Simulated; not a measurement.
Cell and atoms are relaxed with the symmetry kept. Start:

```cif
data_structure
_symmetry_space_group_name_H-M 'Fm-3m'
_symmetry_Int_Tables_number 225
_cell_length_a 9.2133
_cell_length_b 9.2133
_cell_length_c 9.2133
_cell_angle_alpha 90.000
_cell_angle_beta 90.000
_cell_angle_gamma 90.000
_cell_volume 782.07
loop_
_atom_site_label
_atom_site_type_symbol
_atom_site_symmetry_multiplicity
_atom_site_Wyckoff_symbol
_atom_site_fract_x
_atom_site_fract_y
_atom_site_fract_z
_atom_site_occupancy
K1 K 4 b 0.50000 0.00000 0.00000 1
Rb1 Rb 8 c 0.25000 0.75000 0.75000 1
Mo1 Mo 4 a 0.00000 0.00000 0.00000 1
F1 F 24 e 0.22432 0.00000 0.00000 1
```

The calculation used DFT PBE, scalar-relativistic, plane waves, PAW.

Settings: cutoff 420 eV, Γ-centred mesh 6×6×6 on the computed 10-atom cell, Gaussian smearing of 0.02 eV; collinear spin from starting moments 0 0 0 1.86 0 0 0 0 0 0 μB.

What does it relax to?

The volume stays the same within 0.01 Å³/atom to 19.55 Å³/atom, and the energy changes by under 0.1 meV/atom. The cell ends with a moment of 3.00 μB (only this magnetic start was tried). Final structure:
```xyz
10
Lattice="0.0000 4.6066 4.6066 4.6066 0.0000 4.6066 4.6066 4.6066 0.0000" Properties=species:S:1:pos:R:3 pbc="T T T"
K     4.6066    4.6066    4.6066
Rb    2.3033    2.3033    2.3033
Rb    6.9100    6.9100    6.9100
Mo    0.0000    0.0000    0.0000
F     2.0667    4.6066    4.6066
F     4.6066    2.0667    4.6066
F     7.1466    4.6066    4.6066
F     4.6066    7.1466    4.6066
F     4.6066    4.6066    2.0667
F     4.6066    4.6066    7.1466
```

Timing: the PBE cell relaxation behind this (10 atoms in its input) needed 74 s on 2 threads (processor not recorded). Launch command: `dft run input.yaml --threads 2 --pin off --max-ram 5120MiB --backend cpu --events-out ev --progress --plain --runs-dir out`. The program was a development build.
